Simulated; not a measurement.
The system is BiSe.

```
CELL_PARAMETERS angstrom
0.00000 2.99500 2.99500
2.99500 0.00000 2.99500
2.99500 2.99500 0.00000
ATOMIC_POSITIONS crystal
Bi 0.00000 0.00000 0.00000
Se 0.50000 0.50000 0.50000
```

Measurements of this composition are mostly on another form, of space group No. 164.

Base run:

| Quantity | Value |
| --- | --- |
| Program | unnamed code |
| Functional | PBE |
| Potentials or basis | all-electron LAPW, scalar-relativistic |
| Cutoff | 198 eV (chosen from the basis error) |
| Basis error allowed | 0.001 eV/atom |
| k mesh | 8 × 8 × 8 |
| Occupations | fermi-dirac, width 0.05 eV |
| Spin | no spin polarisation |

Its results: pressure 5.9 GPa.

Problem. The run is repeated on the same cell with these changes: functional from PBE to PBEsol. What comes out?

Solution. Pressure 2.6 GPa.

PBEsol binds more tightly than PBE, so the same cell stands under less pressure.

Timing: of two timed runs behind this (inputs of 2 atoms), the shorter took 8.3 s of wall time and the longer 9.1 s, on one thread of Intel Xeon Platinum 8488C (Sapphire Rapids). The hosts were shared with other jobs. The program was a development build.
